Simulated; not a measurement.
EuFe2As2:

```xyz
5
Lattice="0.0000 2.7773 6.0295 2.7492 0.0000 6.0295 2.7492 2.7773 0.0000" Properties=species:S:1:pos:R:3 pbc="T T T"
Eu    0.0000    0.0000    0.0000
As    2.7492    2.7773    7.6792
As    2.7492    2.7773    4.3798
Fe    1.3746    1.3886    3.0147
Fe    4.1237    4.1659    9.0442
```

Base run:

```yaml
Program: an electronic-structure code
Functional: PBEsol
Potentials_or_basis: all-electron LAPW, scalar-relativistic
Cutoff: 309 eV
Density_cutoff: 1237 eV
Basis_error_allowed: 0.002 eV/atom
k_mesh: 7 × 7 × 7
Occupations: fermi-dirac, width 0.05 eV
Spin: collinear spin, ferromagnetic start
Starting_moments: "[7.0, 0.0, 0.0, 3.0, 3.0] μB"
```

Its results: pressure -10.8 GPa; net moment 8.32 μB per cell; site moments Eu +6.73; As -0.06; Fe +0.72 μB; largest force 1.041 eV/Å.

**Question.** The run is repeated on the same cell with these changes: functional from PBEsol to LDA. What comes out?

**Answer.** Pressure -14.3 GPa; net moment 7.99 μB per cell; site moments Eu +6.72; As -0.04; Fe +0.55 μB; largest force 1.435 eV/Å.

LDA binds more tightly than PBEsol, so the same cell stands under less pressure.

Caveats: an open f shell can end in a state above the lowest; only a ferromagnetic start was run, and an antiferromagnetic order may lie lower in energy; forces of over 1 eV/Å show positions far from the minimum, so gaps and moduli don't describe the material at rest.

Not every run made on this cell is shown here.

Wall time of the runs with 5 atoms in the input: LDA band structure, 7.3 min; PBEsol band structure, 12 min. They ran on 4 threads of Intel Xeon at 2.5 GHz (Skylake/Cascade Lake). Launch command: `dft run input.yaml --threads 4 --pin off --max-ram 14336MiB --backend cpu --events-out ev --progress --plain --runs-dir out`. This isn't a like-for-like benchmark. The hosts were shared, and the program was a development build.
